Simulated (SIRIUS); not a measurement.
# GaAs (Imm2) in SIRIUS: reference runs

Reference runs on GaAs: the cell as given.

Everything below comes from runs of SIRIUS 7.10.0. Logs are shortened: lines on timing, memory, paths and dates and some standing lists are left out, and cuts for length are marked. The log counts tension as positive stress, the text compression.

## 1. The crystal as given

Symmetry: Imm2, No. 44, orthorhombic system. Conventional cell: a = 4.956 Å, b = 5.263 Å, c = 2.970 Å, α = 90.00°, β = 90.00°, γ = 90.00°. Around As (site symmetry mm2) lie 4 Ga at 2.67 to 2.69 Å and 2 As at 2.97 Å. Around Ga (site symmetry mm2) lie 4 As at 2.67 to 2.69 Å and 2 Ga at 2.97 Å.

Measurements of this composition are mostly on another form, of space group No. 216.

## 2. Single point, PBE

Input file sirius.json:

```json
{
  "control": {
    "processing_unit": "cpu",
    "verbosity": 2,
    "num_bands_to_print": 22,
    "print_forces": true,
    "print_stress": true
  },
  "parameters": {
    "electronic_structure_method": "pseudopotential",
    "xc_functionals": ["XC_GGA_X_PBE", "XC_GGA_C_PBE"],
    "gk_cutoff": 9.2,
    "pw_cutoff": 18.4,
    "ngridk": [10, 10, 10],
    "shiftk": [0, 0, 0],
    "smearing": "fermi_dirac",
    "smearing_width": 0.0018374661,
    "num_bands": 22,
    "num_mag_dims": 0,
    "num_dft_iter": 100,
    "energy_tol": 1e-08,
    "density_tol": 1e-06
  },
  "iterative_solver": {
    "type": "davidson",
    "min_tolerance": 1e-09,
    "tolerance_scale": [0.1, 0.25]
  },
  "mixer": {
    "type": "anderson",
    "beta": 0.7,
    "max_history": 8
  },
  "settings": {
    "tol_ne": 1e-10,
    "pseudo_grid_cutoff": 6.5
  },
  "unit_cell": {
    "lattice_vectors": [
      [-4.682835823129, 4.973199801082, 2.805927710806],
      [4.682835823129, -4.973199801082, 2.805927710806],
      [4.682835823129, 4.973199801082, -2.805927710806]
    ],
    "atom_coordinate_units": "lattice",
    "atom_types": ["As", "Ga"],
    "atom_files": {
      "As": "As.json",
      "Ga": "Ga.json"
    },
    "atoms": {
      "As": [
        [0.952416, 0.952416, 0.0]
      ],
      "Ga": [
        [0.602063, 0.102063, 0.5]
      ]
    }
  }
}
```

Potentials or basis: PseudoDojo 0.4.1 PBE standard (scalar relativistic).

The run is started by

```bash
> upf_to_json As.upf
> upf_to_json Ga.upf
> OMP_NUM_THREADS=1 sirius.scf --input=sirius.json --output=out.json --task=0
```

Log:

```text
[info] SIRIUS version : 7.10.0
[info] number of MPI ranks           : 1
[info] MPI grid                      : 1 1
[info] maximum number of OMP threads : 1
[fft] FFT context for density and potential
[fft] =====================================
[fft]   comm size                             : 1
[fft]   plane wave cutoff                     : 18.4
[fft]   grid size                             : 48 48 48   total : 110592
[fft]   grid limits                           : -23 24   -23 24   -23 24
[fft]   number of G-vectors within the cutoff : 13762
[fft]   local number of G-vectors             : 13762
[fft]   number of G-shells                    : 3788
[fft] FFT context for coarse grid
[fft] =====================================
[fft]   comm size                             : 1
[fft]   plane wave cutoff                     : 18.4
[fft]   grid size                             : 48 48 48   total : 110592
[fft]   grid limits                           : -23 24   -23 24   -23 24
[fft]   number of G-vectors within the cutoff : 13762
[fft]   local number of G-vectors             : 13762
[fft]   number of G-shells                    : 3788
[unit cell] lattice vectors
[unit cell]   a1 :      -4.6828358231      4.9731998011      2.8059277108
[unit cell]   a2 :       4.6828358231     -4.9731998011      2.8059277108
[unit cell]   a3 :       4.6828358231      4.9731998011     -2.8059277108
[unit cell] reciprocal lattice vectors
[unit cell]   b1 :      -0.0000000000      0.6317044919      1.1196270814
[unit cell]   b2 :       0.6708739687     -0.0000000000      1.1196270814
[unit cell]   b3 :       0.6708739687      0.6317044919     -0.0000000000
[unit cell] unit cell volume :       261.38538986 [a.u.^3]
[unit cell] 1/sqrt(omega)    :         0.06185280
[unit cell] MT volume        :         0.00000000 ( 0.00%)
[unit cell] IT volume        :       261.38538986 (100.00%)
[unit cell] number of atom types : 2
[unit cell] type id : 0 symbol : As mt_radius :  13.570000 num_atoms : 1
[unit cell] type id : 1 symbol : Ga mt_radius :  19.010000 num_atoms : 1
[unit cell] total number of atoms : 2
[unit cell] number of symmetry classes : 2
[unit cell] number of PAW atoms : 0
[unit cell] atom id  type id  class id             position                      vector_field
[unit cell] ------------------------------------------------------------------------------------------
[unit cell]      0        0        0      0.95242   0.95242   0.00000      0.00000   0.00000   0.00000
[unit cell]      1        1        1      0.60206   0.10206   0.50000      0.00000   0.00000   0.00000
[unit cell] atom id         position (Cartesian, a.u.)
[unit cell] ---------------------------------------------
[unit cell]      0      -0.000000   -0.000000    5.344821
[unit cell]      1       0.000000    4.973200    0.572763
[unit cell] class id : 0 atom id : 0
[unit cell] class id : 1 atom id : 1
[unit cell] minimum bond length:     5.043607
[unit cell] total number of pseudo wave-functions: 18
[sym] space group number   : 44
[sym] international symbol : Imm2
[sym] Hall symbol          : I 2 -2
[sym] space group transformation matrix :
[sym]  -0.5000  0.5000  0.5000
[sym]   0.5000 -0.5000  0.5000
[sym]   0.5000  0.5000 -0.5000
[sym] space group origin shift :
[sym]   0.0000  0.0000  0.0000
[sym] number of space group operations  : 4
[sym] number of magnetic group operations : 4
[sym] metric tensor error: 1.4211e-14
[sym] rotation matrix error: 2.2204e-16
[sym] symmetry operations
[... list of symmetry operations ...]
[atom type] label          : As
[atom type] --------------------------------------------------------------------------------
[atom type] symbol         : As
[atom type] name           :
[atom type] zn             : 15
[atom type] mass           : 0
[atom type] mt_radius      : 13.57
[atom type] num_mt_points  : 1358
[atom type] grid_origin    : 0
[atom type] grid_name      : external
[atom type] number of core electrons    : 0
[atom type] number of valence electrons : 15
[atom type] total number of radial functions : 6
[atom type] lmax of radial functions         : 2
[atom type] max. number of radial functions  : 2
[atom type] total number of basis functions  : 18
[... 243 lines left out ...]
[find] | SCF iteration   9 out of 100|
[diagonalize] iterative solver tolerance (occupied, empty): 5.08167e-09 5.08167e-09
[diagonalize] average number of iterations: 2.98246
[find] Total energy                   :    -182.53863319 (Ha),    -365.07726638 (Ry)
[find] Free energy (E-TS)             :    -182.53897936 (Ha),    -365.07795871 (Ry)
[find] band gap (eV)                  :       0.00000000
[find] Efermi                         :       0.41541582
[find] iteration : 9, RMS : 7.376277109772e-08, energy difference : -8.499227988068e-10
[find] Hartree energy of density residual : 2.638366103887e-13
[find] bands are converged : true
[find] iterative solver converged : false
[find] +------------------------------+
[find] | SCF iteration  10 out of 100|
[find] +------------------------------+
[diagonalize] iterative solver tolerance (occupied, empty): 1.27042e-09 1.27042e-09
[diagonalize] average number of iterations: 3.46199
[diagonalize] Lowest band energies
[diagonalize] ik:    0   -0.900514   -0.899464   -0.899019   -0.898053   -0.898046   -0.137940   -0.132979   -0.132532   -0.131039   -0.130729   -0.077106    0.304556    0.331821    0.344871    0.562595    0.573220    0.696383    0.732019    0.755065    0.808507    0.846923    0.891522
[diagonalize] ik:    1   -0.900384   -0.899502   -0.899055   -0.898043   -0.898043   -0.137159   -0.132840   -0.132625   -0.131405   -0.131052   -0.069717    0.287801    0.332495    0.373704    0.526931    0.576286    0.663590    0.705088    0.706390    0.802866    0.861786    0.876973
[diagonalize] ik:    2   -0.900045   -0.899603   -0.899152   -0.898036   -0.898016   -0.135139   -0.132876   -0.132753   -0.132084   -0.131871   -0.047896    0.269697    0.336182    0.421736    0.443337    0.590129    0.605538    0.643562    0.653448    0.743463    0.882660    0.949983
[diagonalize] ik:    3   -0.899727   -0.899628   -0.899270   -0.898025   -0.897984   -0.133795   -0.133676   -0.132995   -0.132018   -0.131769   -0.013229    0.252970    0.345371    0.366103    0.454659    0.532225    0.564965    0.607525    0.692614    0.712940    0.916502    0.996707
[diagonalize] ik:    4   -0.899827   -0.899375   -0.899284   -0.898013   -0.897957   -0.134778   -0.134350   -0.133171   -0.131370   -0.130167    0.028617    0.216615    0.337685    0.358902    0.415540    0.515487    0.539234    0.595823    0.726218    0.775582    0.914271    0.955986
[diagonalize] ...
[diagonalize] ik:  166   -0.900384   -0.899478   -0.899027   -0.898099   -0.897923   -0.138752   -0.136489   -0.131084   -0.130885   -0.130616    0.024765    0.183116    0.216233    0.254536    0.460731    0.692883    0.787351    0.796192    0.855414    0.941877    0.981084    1.010961
[diagonalize] ik:  167   -0.900513   -0.899439   -0.898990   -0.898099   -0.897933   -0.138536   -0.137249   -0.131025   -0.130671   -0.130320    0.008896    0.171010    0.225425    0.272914    0.524907    0.649899    0.747036    0.800533    0.868295    0.923301    0.981597    1.010144
[diagonalize] ik:  168   -0.900384   -0.899477   -0.899027   -0.898098   -0.897923   -0.138722   -0.136523   -0.131117   -0.130800   -0.130662    0.023616    0.187553    0.226267    0.240511    0.460360    0.693378    0.788238    0.792659    0.851880    0.960035    0.966928    1.002574
[diagonalize] ik:  169   -0.900045   -0.899583   -0.899129   -0.898082   -0.897920   -0.137817   -0.134559   -0.132173   -0.131624   -0.130814    0.039445    0.220170    0.231536    0.243231    0.371282    0.680838    0.735654    0.771547    0.906563    0.906984    0.927925    0.984809
[diagonalize] ik:  170   -0.900514   -0.899436   -0.898987   -0.898107   -0.897920   -0.139366   -0.137279   -0.130769   -0.130643   -0.130272    0.022925    0.199427    0.208190    0.218048    0.520043    0.644499    0.809637    0.823643    0.890076    1.009103    1.020773    1.025119
[find] Charges and magnetic moments
[find] --------------------------------------------------------------------------------
[find] total charge          : 28.000000
[find] Energy
[find] --------------------------------------------------------------------------------
[find] valence_eval_sum               :      -8.58655249
[find] <rho|V^{XC}>                   :     -29.51776823
[find] <rho|E^{XC}>                   :     -44.68634666
[find] <mag|B^{XC}>                   :       0.00000000
[find] <rho|V^{H}>                    :      96.22704822
[find] one-electron contribution      :     -75.29583248 (Ha),    -150.59166496 (Ry)
[find] hartree contribution           :      48.11352411
[find] xc contribution                :     -44.68634666
[find] ewald contribution             :    -110.66997887
[find] PAW contribution               :       0.00000000
[find] smearing (-TS)                 :      -0.00034617
[find] SCF correction                 :       0.00000072
[find] Total energy                   :    -182.53863319 (Ha),    -365.07726638 (Ry)
[find] Free energy (E-TS)             :    -182.53897936 (Ha),    -365.07795871 (Ry)
[find] band gap (eV)                  :       0.00000000
[find] Efermi                         :       0.41541585
[find] iteration : 10, RMS : 2.230410982204e-08, energy difference : -2.748379301920e-10
[find] Hartree energy of density residual : 4.150754474528e-14
[find] bands are converged : true
[find] iterative solver converged : true
[find] converged after 11 SCF iterations!
[find] Charges and magnetic moments
[find] --------------------------------------------------------------------------------
[find] total charge          : 28.000000
[find] Energy
[find] --------------------------------------------------------------------------------
[find] valence_eval_sum               :      -8.58655249
[find] <rho|V^{XC}>                   :     -29.51776823
[find] <rho|E^{XC}>                   :     -44.68634666
[find] <mag|B^{XC}>                   :       0.00000000
[find] <rho|V^{H}>                    :      96.22704822
[find] one-electron contribution      :     -75.29583248 (Ha),    -150.59166496 (Ry)
[find] hartree contribution           :      48.11352411
[find] xc contribution                :     -44.68634666
[find] ewald contribution             :    -110.66997887
[find] PAW contribution               :       0.00000000
[find] smearing (-TS)                 :      -0.00034617
[find] SCF correction                 :       0.00000072
[find] Total energy                   :    -182.53863319 (Ha),    -365.07726638 (Ry)
[find] Free energy (E-TS)             :    -182.53897936 (Ha),    -365.07795871 (Ry)
[find] band gap (eV)                  :       0.00000000
[find] Efermi                         :       0.41541585
[ground_state] === stress tensor components [kbar] ===
[ground_state] === stress_kin ===
[ground_state] -104253.532075    0.000000   -0.000000
[ground_state]     0.000000-104255.355440    0.000000
[ground_state]    -0.000000    0.000000-104232.487939
[ground_state] === stress_har ===
[ground_state] -19072.640286    0.000000   -0.000000
[ground_state]     0.000000-18365.218752    0.000000
[ground_state]    -0.000000    0.000000-16717.752572
[ground_state] === stress_ewald ===
[ground_state] 39927.169987   -0.000000    0.000000
[ground_state]    -0.00000040918.720689   -0.000000
[ground_state]     0.000000   -0.00000043722.003770
[ground_state] === stress_vloc ===
[ground_state] -4589.350161    0.000000    0.000000
[ground_state]     0.000000-6245.370031   -0.000000
[ground_state]     0.000000   -0.000000-10828.663908
[ground_state] === stress_xc ===
[ground_state] -16442.676379    0.000000   -0.000000
[ground_state]     0.000000-16443.437841    0.000000
[ground_state]    -0.000000    0.000000-16436.914790
[ground_state] === stress_core ===
[ground_state] 28202.235708   -0.000000    0.000000
[ground_state]    -0.00000028201.150355   -0.000000
[ground_state]     0.000000   -0.00000028202.321274
[ground_state] === stress_nonloc ===
[ground_state] 76223.306707   -0.000000    0.000000
[ground_state]    -0.00000076197.782061   -0.000000
[ground_state]     0.000000   -0.00000076291.000609
[ground_state] === stress_us_nl ===
[ground_state] 76223.306707   -0.000000    0.000000
[ground_state]    -0.00000076197.782061   -0.000000
[ground_state]     0.000000   -0.00000076291.000609
[ground_state] === stress_total ===
[ground_state]    -5.486499    0.000000    0.000000
[ground_state]     0.000000    8.271042    0.000000
[ground_state]     0.000000    0.000000   -0.493556
[ground_state] ==== total Forces in Ha/bohr =====
[ground_state] atom:    0, force:       0.0000000      0.0000000     -0.0002872
[ground_state] atom:    1, force:       0.0000000      0.0000000      0.0002912
[ground_state] ==== ultrasoft contribution from Qij =====
[ground_state] atom:    0, force:       0.0000000      0.0000000      0.0000000
[ground_state] atom:    1, force:       0.0000000      0.0000000      0.0000000
[ground_state] ==== non-local contribution from Beta-projector =====
[ground_state] atom:    0, force:       0.0000000      0.0000000     -0.0157092
[ground_state] atom:    1, force:       0.0000000      0.0000000      0.0084042
[ground_state] ==== contribution from local potential =====
[ground_state] atom:    0, force:       0.0000000      0.0000000     -0.1868868
[ground_state] atom:    1, force:       0.0000000      0.0000000      0.1943050
[ground_state] ==== contribution from core density =====
[ground_state] atom:    0, force:       0.0000000      0.0000000      0.0002344
[ground_state] atom:    1, force:       0.0000000      0.0000000     -0.0003443
[ground_state] ==== Ewald forces from ions =====
[ground_state] atom:    0, force:       0.0000000      0.0000000      0.2020741
[ground_state] atom:    1, force:       0.0000000      0.0000000     -0.2020741
[~DFT_ground_state] local op. applied: 96561
[~DFT_ground_state] evp. work count: 17123.7
[~DFT_ground_state] number of iterative solver steps: 6839
```

Wall time 5.5 min (1 thread of Arm Neoverse V1, shared host); peak memory 1.2 GiB.

What came out:

```
Free energy            : -4967.1387 eV
Pressure               : -0.1 GPa
Largest force          : 0.015 eV/Å
Band gap on the k mesh : none (metal or under the smearing width)
```

Forces on the atoms (eV/Å):
```
As   0.000  0.000 -0.015
Ga   0.000  0.000  0.015
```
